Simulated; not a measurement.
NaLiV₂O₆ — ¹⁷O NMR of the central transition

Cell: a Materials Project structure (computed, not necessarily an observed phase).

Space group C2/c (No. 15); a = 10.7453, b = 9.9418, c = 5.9383 Å, β = 113.14°.

```
site  Wyckoff  site symmetry       x       y       z
  Na       4e              2  0.5000  0.4017  0.7500
  Li       4e              2  0.5000  0.2739  0.2500
   V       8f              1  0.2981  0.0899  0.7973
  O9       8f              1  0.1274  0.1053  0.6781
 O13       8f              1  0.3747  0.2392  0.8825
 O17       8f              1  0.3487  0.0147  0.5675
```

One atom of each set is listed; the run and its k-mesh use a cell of 20 atoms with edges of 7.32, 7.32, 5.94 Å.

Level of theory: DFT, r2SCAN, plane waves and PAW, scalar-relativistic, 500 eV cutoff, Γ-centred 4×4×5 k-points, Fermi–Dirac smearing 0.02 eV.

¹⁷O has I = 5/2 and Q = -25.58 mb (Pyykkö 2018); at 21.1 T its Larmor frequency is ν₀ = 121.8 MHz. Only the quadrupole interaction is simulated: positions count from each site's isotropic chemical shift, and J coupling is left out, as are shift anisotropy and dipolar coupling, which fast spinning averages.

Task: Give C_Q, η, the quadrupolar product P_Q = |C_Q|(1 + η²/3)^½, the second-order isotropic shift and the breadth of the pattern (fast magic-angle spinning) for each O site.

Result: 

```csv
site,first shell,C_Q (MHz),η,P_Q (MHz),δ_QIS (ppm),breadth (kHz)
O9,"1 V at 1.69 Å, 1 Li at 1.99 Å, angle 134°; also 2 Na at 2.37–2.57 Å",1.88,0.16,1.88,-1.43,0.391
O13,"1 V at 1.68 Å, 1 Li at 2.09 Å, angle 120°; also 1 Na at 2.42 Å",1.54,0.15,1.54,-0.961,0.262
O17,"2 V at 1.81–1.82 Å, angle 146°; also 1 Li at 3.27 Å",-2.74,0.35,2.79,-3.15,0.884
```

δ_QIS = −(ν_Q²/30ν₀²)[I(I+1) − 3/4](1 + η²/3) × 10⁶ ppm with ν_Q = 3|C_Q|/[2I(2I−1)]; it falls as 1/B₀² in ppm, and the breadth as 1/B₀ in kHz.

At O17 V_zz runs parallel to the line that joins its two neighbours (within 4°).

At this cell the r2SCAN pressure is -7 GPa, so with r2SCAN the cell would shrink if it were relaxed. The entry's cell may itself be off. The largest force is 1.4 eV/Å, so the atoms aren't at the calculated equilibrium and relaxing them would move these values.

The run behind this (20 atoms in its input) took 2.1 min (wall time) on one thread of Arm Neoverse V2. The command was `dft run input.yaml --threads 1 --pin off --max-ram 2560MiB --backend cpu --events-out ev --progress --plain --runs-dir out`. The host was shared, so the time is rough. The program was a development build.
